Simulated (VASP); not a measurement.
# MgTe (P6_3/mmc) in VASP: notebook, part 2 of 3

VASP 6.6.1. Earlier steps stand in the parts before.

## (3) Optical spectrum, HSE06+D3

Input file POSCAR:

```
MgTe
1.0
    4.2142942202      0.0000000000      0.0000000000
   -2.1071471101      3.6496858537      0.0000000000
    0.0000000000      0.0000000000      6.8621117800
Te Mg
2 2
Cartesian
    2.1071471103      1.2165619511      5.1465838350
   -0.0000000002      2.4331239026      1.7155279450
    0.0000000000      0.0000000000      0.0000000000
    0.0000000000      0.0000000000      3.4310558900
```

Input file INCAR.step1:

```
SYSTEM = MgTe
PREC = Accurate ; ENCUT = 400
EDIFF = 1E-5 ; ISMEAR = 0
SIGMA = 0.05 ; LREAL = .FALSE.
LASPH = .TRUE. ; NELM = 80
ALGO = Normal ; ISIF = 2
LWAVE = .TRUE. ; LCHARG = .FALSE.
NBANDS = 32 ; GGA = PE
```

Input file INCAR.step2:

```
SYSTEM = MgTe
PREC = Accurate ; ENCUT = 400
EDIFF = 1E-6 ; ISMEAR = 0
SIGMA = 0.05 ; LREAL = .FALSE.
LASPH = .TRUE. ; NELM = 80
ALGO = Normal ; ISIF = 2
LWAVE = .FALSE. ; LCHARG = .FALSE.
GGA = PE ; LHFCALC = .TRUE.
HFSCREEN = 0.2 ; PRECFOCK = Fast
IVDW = 11 ; VDW_S6 = 1.0
VDW_S8 = 0.109 ; VDW_SR = 1.129
VDW_SR8 = 1.0 ; LOPTICS = .TRUE.
NBANDS = 32 ; NEDOS = 1000
CSHIFT = 0.05 ; ISTART = 1
```

Input file KPOINTS:

```
Automatic mesh
0
G
  5 5 3
  0 0 0
```

Potentials or basis: VASP PAW PBE potentials, release 54 (Te, Mg).

The run is started by

```sh
$ cat potpaw_PBE.54/Te/POTCAR potpaw_PBE.54/Mg/POTCAR > POTCAR
$ cp INCAR.step1 INCAR
$ mpirun -np 1 vasp_std > vasp.out
$ cp INCAR.step2 INCAR
$ mpirun -np 1 vasp_std > vasp.out
```

OUTCAR:

```text
SYSTEM = MgTe
   PREC = Accurate
   ENCUT = 400
   EDIFF = 1E-6
   ISMEAR = 0
   LREAL = .FALSE.
   LASPH = .TRUE.
   NELM = 80
   ISIF = 2
   GGA = PE
   LHFCALC = .TRUE.
   HFSCREEN = 0.2
   PRECFOCK = Fast
   IVDW = 11
   ISTART = 1
 IVDW          = 11

 ion  position               nearest neighbor table
   1  0.667  0.333  0.750-   3 2.98   4 2.98   3 2.98   4 2.98   3 2.98   4 2.98
   2  0.333  0.667  0.250-   3 2.98   4 2.98   3 2.98   4 2.98   3 2.98   4 2.98
   3  0.000  0.000  0.000-   1 2.98   2 2.98   1 2.98   2 2.98   1 2.98   2 2.98   4 3.43   4 3.43

   4  0.000  0.000  0.500-   1 2.98   2 2.98   1 2.98   2 2.98   1 2.98   2 2.98   3 3.43   3 3.43

  LATTYP: Found a hexagonal cell.
 ALAT       =     4.2142942202
 C/A-ratio  =     1.6282944240

  Lattice vectors:

 A1 = (   4.2142942202,   0.0000000000,   0.0000000000)
 A2 = (  -2.1071471101,   3.6496858537,   0.0000000000)
 A3 = (   0.0000000000,   0.0000000000,   6.8621117800)

Analysis of symmetry for initial positions (statically):
=====================================================================
 Subroutine PRICEL returns:
 Original cell was already a primitive cell.

 Routine SETGRP: Setting up the symmetry group for a
 hexagonal supercell.

 Subroutine GETGRP returns: Found 24 space group operations
 (whereof 12 operations were pure point group operations)
 out of a pool of 24 trial point group operations.

The static configuration has the point symmetry D_3d.
 The point group associated with its full space group is D_6h.

Analysis of symmetry for dynamics (positions and initial velocities):
=====================================================================
 Subroutine PRICEL returns:
 Original cell was already a primitive cell.

 Routine SETGRP: Setting up the symmetry group for a
 hexagonal supercell.

 Subroutine GETGRP returns: Found 24 space group operations
 (whereof 12 operations were pure point group operations)
 out of a pool of 24 trial point group operations.

The dynamic configuration has the point symmetry D_3d.
 The point group associated with its full space group is D_6h.

 Subroutine INISYM returns: Found 24 space group operations
 (whereof 12 operations are pure point group operations),
 and found     1 'primitive' translations

[... 140 lines left out ...]

 E-fermi :   4.3045     XC(G=0):  -7.5419

 val. band max:        4.0832067232   @ k =   0.0000   0.0000   0.0000
 cond. band min:       6.0294424661   @ k =   0.4000   0.2000   0.0000
 fundamental gap:      1.9462357429
 Fermi energy:         4.3044660210

 k-point     1 :       0.0000    0.0000    0.0000
  band No.  band energies     occupation
      1      -8.4644      2.00000
      2      -7.1949      2.00000
      3      -1.2493      2.00000
      4       3.4508      2.00000
      5       3.4508      2.00000
      6       3.9070      2.00000
[... 206 lines left out ...]
      6       1.3325      2.00000
[... 12 lines left out ...]
     19      15.0654      0.00000
     20      15.9893      0.00000
 [bands above 20 left out]

------------------------ aborting loop because EDIFF is reached ----------------------------------------

 Edisp (eV)   -0.62086

 E8    (eV) :    -0.0951

  FORCE on cell =-STRESS in cart. coord.  units (eV):
  Direction    XX          YY          ZZ          XY          YZ          ZX
  --------------------------------------------------------------------------------------
  -------------------------------------------------------------------------------------
  Total      -1.11987    -1.11987    -1.25863     0.00000    -0.00000     0.00000
  in kB     -16.99966   -16.99966   -19.10601     0.00000    -0.00000     0.00000
  external pressure =      -17.70 kB  Pullay stress =        0.00 kB

 VOLUME and BASIS-vectors are now :
 -----------------------------------------------------------------------------
  energy-cutoff  :      400.00
  volume of cell :      105.55
      direct lattice vectors                 reciprocal lattice vectors
     4.214294220  0.000000000  0.000000000     0.237287657  0.136998092  0.000000000
    -2.107147110  3.649685854  0.000000000     0.000000000  0.273996185  0.000000000
     0.000000000  0.000000000  6.862111780     0.000000000  0.000000000  0.145727734

 POSITION                                       TOTAL-FORCE (eV/Angst)
 -----------------------------------------------------------------------------------
      2.10715      1.21656      5.14658        -0.000000      0.000000     -0.000000
     -0.00000      2.43312      1.71553        -0.000000     -0.000000      0.000000
      0.00000      0.00000      0.00000         0.000000      0.000000      0.000000
      0.00000      0.00000      3.43106        -0.000000      0.000000      0.000000
 -----------------------------------------------------------------------------------
    total drift:                               -0.000318      0.000435      0.000538

  FREE ENERGIE OF THE ION-ELECTRON SYSTEM (eV)
  ---------------------------------------------------
  free  energy   TOTEN  =       -15.5486756006 eV

  energy  without entropy=      -15.5486756006  energy(sigma->0) =      -15.54867560

 electrical conductivity sigma (Mega S m-1) (frequency dependency in vasprun.xml)
  --------------------------------------------------------------------------------------
       0.000       0.000       0.000
      -0.000       0.000      -0.000
       0.000      -0.000       0.000

  frequency dependent IMAGINARY DIELECTRIC FUNCTION (independent particle, no local field effects) density-density
     E(ev)      X         Y         Z        XY        YZ        ZX
  --------------------------------------------------------------------------------------------------------------
     0.00000     0.00000     0.00000     0.00000     0.00000     0.00000     0.00000
     0.38953     0.01348     0.01348     0.01353     0.00000     0.00000    -0.00000
     0.77907     0.02862     0.02862     0.02885     0.00000     0.00000    -0.00000
     1.16860     0.04785     0.04785     0.04864     0.00000     0.00000    -0.00000
     1.55813     0.07608     0.07608     0.07894     0.00000     0.00000    -0.00000
     1.94767     0.12804     0.12804     0.14192     0.00000     0.00000    -0.00000
[... 92 lines left out ...]
    38.17426     0.00049     0.00049     0.00048     0.00000     0.00000    -0.00000
    38.56379     0.00047     0.00047     0.00047     0.00000     0.00000    -0.00000

  frequency dependent      REAL DIELECTRIC FUNCTION (independent particle, no local field effects) density-density
     E(ev)        X           Y           Z          XY          YZ          ZX
  --------------------------------------------------------------------------------------------------------------
     0.00000     8.38424     8.38424     8.22669     0.00000     0.00000    -0.00000
     0.38953     8.43621     8.43621     8.27883     0.00000     0.00000    -0.00000
     0.77907     8.59839     8.59839     8.44193     0.00000     0.00000    -0.00000
     1.16860     8.89225     8.89225     8.73929     0.00000     0.00000    -0.00000
     1.55813     9.36586     9.36586     9.22523     0.00000     0.00000    -0.00000
     1.94767    10.13374    10.13374    10.04414     0.00000     0.00000    -0.00000
[... 92 lines left out ...]
    38.17426     0.82284     0.82284     0.82593    -0.00000    -0.00000     0.00000
    38.56379     0.82660     0.82660     0.82962    -0.00000    -0.00000     0.00000

  frequency dependent IMAGINARY DIELECTRIC FUNCTION (independent particle, no local field effects) current-current
     E(ev)      X         Y         Z        XY        YZ        ZX
  --------------------------------------------------------------------------------------------------------------
     0.00000    18.96310    18.96310    18.55866    -0.00000    -0.00000     0.00000
     0.38953     1.92289     1.92289     1.88254    -0.00000    -0.00000     0.00000
     0.77907     1.00417     1.00417     0.98431    -0.00000    -0.00000     0.00000
     1.16860     0.72340     0.72340     0.71111    -0.00000    -0.00000     0.00000
     1.55813     0.61321     0.61321     0.60707    -0.00000    -0.00000     0.00000
     1.94767     0.59733     0.59733     0.60671    -0.00000    -0.00000     0.00000
[... 92 lines left out ...]
    38.17426     0.00003     0.00003     0.00003    -0.00000    -0.00000     0.00000
    38.56379     0.00003     0.00003     0.00002    -0.00000    -0.00000     0.00000

  frequency dependent      REAL DIELECTRIC FUNCTION (independent particle, no local field effects) current-current
     E(ev)        X           Y           Z          XY          YZ          ZX
  --------------------------------------------------------------------------------------------------------------
     0.00000     8.38284     8.38284     8.22529    -0.00000    -0.00000     0.00000
     0.38953     8.43427     8.43427     8.27688    -0.00000    -0.00000     0.00000
     0.77907     8.59634     8.59634     8.43987    -0.00000    -0.00000     0.00000
     1.16860     8.88999     8.88999     8.73699    -0.00000    -0.00000     0.00000
     1.55813     9.36320     9.36320     9.22248    -0.00000    -0.00000     0.00000
     1.94767    10.13025    10.13025    10.04030    -0.00000    -0.00000     0.00000
[... 92 lines left out ...]
    38.17426     0.82285     0.82285     0.82594     0.00000     0.00000    -0.00000
    38.56379     0.82661     0.82661     0.82963     0.00000     0.00000    -0.00000
```

Wall time 11 min (1 thread of AMD EPYC 7R13 (Zen 3), shared host); peak memory 0.28 GiB.

These settings aren't checked as converged: the numbers below hold their error.

Results:

- Free energy: -15.5487 eV
- Pressure: -1.8 GPa
- Band gap on the k mesh: 1.95 eV, indirect (least direct gap 2.57 eV)
- Dispersion energy per atom: -0.155 eV

Caveat: spectra need much finer meshes, so this one isn't converged; independent-particle spectra lack excitons; the PAW data sets were made with another functional, which shifts forces and pressure a little; spin-orbit coupling is left out, which moves the levels of the heavy elements; an odd mesh through Γ misses points on the zone boundary, where band edges often lie.

[end of part 2 of 3]
